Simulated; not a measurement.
# BaGe₂ as a strained film

Level of theory: DFT PBEsol, scalar-relativistic, plane waves, PAW. Run with 420 eV cutoff, 8×8×4 k-mesh, Gaussian smearing of 0.10 eV, no spin polarisation.

Starting point, cell and atoms relaxed:

```yaml
crystal:
  lattice:
    - [4.71798, 0.00000, 0.00000]
    - [0.00000, 4.71798, 0.00000]
    - [0.00000, 0.00000, 14.61017]
  atoms:
    - { symbol: Ba, position: [0.00000, 0.00000, 0.00000] }
    - { symbol: Ba, position: [0.00000, 0.50000, 0.25000] }
    - { symbol: Ba, position: [0.50000, 0.50000, 0.50000] }
    - { symbol: Ba, position: [0.50000, 0.00000, 0.75000] }
    - { symbol: Ge, position: [0.00000, 0.00000, 0.41618] }
    - { symbol: Ge, position: [0.50000, 0.00000, 0.16618] }
    - { symbol: Ge, position: [0.50000, 0.00000, 0.33382] }
    - { symbol: Ge, position: [0.50000, 0.50000, 0.08382] }
    - { symbol: Ge, position: [0.50000, 0.50000, 0.91618] }
    - { symbol: Ge, position: [0.00000, 0.50000, 0.66618] }
    - { symbol: Ge, position: [0.00000, 0.50000, 0.83382] }
    - { symbol: Ge, position: [0.00000, 0.00000, 0.58382] }
```

The a-b plane is strained alike in both directions, as on a substrate, while c and the atoms relax within the symmetry that the strain leaves. Stress is positive in compression; energies are free energies at the smearing used, per atom. In a metal the modulus and the response of c depend on the k mesh and the smearing, and in simple metals such as Al they can be off by tens of per cent.

```tsv
strain (%)	c (Å)	σ in plane (GPa)	ΔE (meV/atom)
-3.0	14.8983	2.73	13.66
-2.0	14.7908	1.79	6.09
-1.0	14.6934	0.90	1.58
+0.0	14.6102	0.03	0.00
+1.0	14.5262	-0.76	1.20
+2.0	14.4512	-1.54	5.11
+3.0	14.3807	-2.28	11.67
```

Q: Get the biaxial modulus twice, from the stresses and from the energies of the innermost pair.

A: From stress: M = −Δσ/Δε = (0.90 − (-0.76)) / 0.020 = 83 GPa. Two in-plane directions each store σε/2, so the energy density is Mε²: M = (mean ΔE)/(V ε²) = 1.39 meV / (27.101 Å³ × 0.010²) × 0.16022 GPa Å³/meV = 82 GPa. The two agree.

Q: How well does Mε², with M from the stresses, predict the outermost points?

A: 12.7 meV predicted against 13.7 computed at -3.0 %; 12.7 meV predicted against 11.7 computed at +3.0 %. Compression costs more than stretching, the usual sign of bonds that stiffen as they shorten.

Q: How does c respond, and up to what thickness can a film with 1 % or 2 % misfit stay coherent on a thick substrate?

A: c answers with ε_c = −0.57 ε. In an isotropic solid that ratio is 2ν/(1 − ν), so ν = r/(2 + r) = 0.22. A film of thickness h stores Mε²h per area, 8.3 mJ/m² per nm at 1 %. The Matthews–Blakeslee balance for pure edge misfit dislocations, h = b/(8πf(1 + ν)) × (ln(h/b) + 1), with b taken as the in-plane vector a = 4.72 Å, solved by iteration, gives 5.2 nm at f = 1 % and 1.8 nm at 2 %. This is an isotropic estimate in which the moduli cancel; the real Burgers vector, glide system, anisotropy and slow kinetics can shift it by a factor of a few, mostly upward.

Wall time of the runs with 12 atoms in the input, where recorded: PBEsol single point, 92 s on one thread of Arm Neoverse V2; PBEsol cell relaxation (6 runs), 92 s to 1.7 min each on one thread of AMD EPYC 9R45 (Zen 5). Launch command: `dft run input.yaml --threads 1 --pin off --max-ram 2560MiB --backend cpu --events-out ev --progress --plain --runs-dir out`. This isn't a like-for-like benchmark. The hosts were shared, and the program was a development build.
